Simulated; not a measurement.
## How stiff is this cell of FeBiO3?

Cell: an entry of the Crystallography Open Database (COD), whose atoms a relaxation with PBE at fixed cell left in place.

```
CELL_PARAMETERS angstrom
2.78471 1.60775 2.29756
-2.78471 1.60775 2.29756
0.00000 -3.21551 2.29756
ATOMIC_POSITIONS crystal
Fe 0.50000 0.50000 0.50000
Bi 0.00000 0.00000 0.00000
O 0.00000 0.50000 0.50000
O 0.50000 0.00000 0.50000
O 0.50000 0.50000 0.00000
```

Sites (sets of like atoms) are named by element and the number of their first atom in this list.

The numbers come from a DFT calculation (PBE, plane waves and PAW, scalar-relativistic, collinear spin, 420 eV cutoff, Γ-centred 12×12×12 k-points, Fermi–Dirac smearing 0.05 eV). Start moments as typed (μB): 5 on each Fe, none on the rest. The program fits them to the shells of the files, so those used differ somewhat.

The cell is stretched along z (the third Cartesian axis of the run's cell), x and y held, and the ions relax again each time. Tension counts as positive.

| strain along z (%) | stress along z (GPa) | stress along x (GPa) |
| --- | --- | --- |
| -3 | ? | ? |
| -2 | 6.8 | 7.8 |
| -1 | 8.6 | 8.5 |
| 0 | 10.3 | 9.2 |
| +1 | 11.9 | 9.9 |
| +2 | 13.4 | 10.6 |
| +3 | 14.9 | 11.1 |

(1) Estimate the row at -3 % from the others.

Answers

(1) stress along z (GPa): 4.8; stress along x (GPa): 6.9. Worked: parabolas through the other 6 rows give 4.9 and 7.0 GPa at -3 %. Their slopes at zero strain are 166 GPa (the stiffness along z) and 69 GPa (the coupling of z to x). They hold at this cell, where the calculated pressure is -9.6 GPa.

All values belong to this cell and structure model. Semilocal functionals can leave a metal where correlation in the d or f shell opens a gap in the real compound, and that would change the values at and beside Fe. Measured BiFeO3 orders antiferromagnetically, but in this run all moments are parallel, as the start or the cell imposes: fields and spin densities carried over to other atoms belong to this order alone, and gaps, moments and gradients can differ too.

Run times: 7 timed runs behind this (inputs of 5 atoms) needed 46 to 57 s of wall time each (median 50 s), on one thread of Intel Xeon 6975P-C (Granite Rapids). Launch command: `dft run input.yaml --threads 1 --pin off --max-ram 3072MiB --backend cpu --events-out ev --progress --plain --runs-dir out`. The hosts were shared with other jobs. The program was a development build.
